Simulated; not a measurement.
The system is LuN.

```
CELL_PARAMETERS angstrom
0.00000 2.38300 2.38300
2.38300 0.00000 2.38300
2.38300 2.38300 0.00000
ATOMIC_POSITIONS crystal
Lu 0.00000 0.00000 0.00000
N 0.50000 0.50000 0.50000
```

Base run:

- Program: an electronic-structure code
- Functional: PBEsol
- Potentials or basis: all-electron LAPW, scalar-relativistic
- Cutoff: 307 eV (chosen from the basis error)
- Basis error allowed: 0.001 eV/atom
- k mesh: 10 × 10 × 10
- Occupations: fermi-dirac, width 0.05 eV
- Spin: no spin polarisation

Its results: pressure -6.9 GPa.

Question: The run is repeated on the same cell with these changes: functional from PBEsol to LDA. What comes out?

Answer: Pressure -12.0 GPa.

LDA binds more tightly than PBEsol, so the same cell stands under less pressure.

Cost: of two timed runs behind this, the shorter took 11 s of wall time and the longer 12 s, on one thread of AMD EPYC 7R43 (Zen 3) or Intel Xeon Platinum 8488C (Sapphire Rapids). Shared hosts; development build.
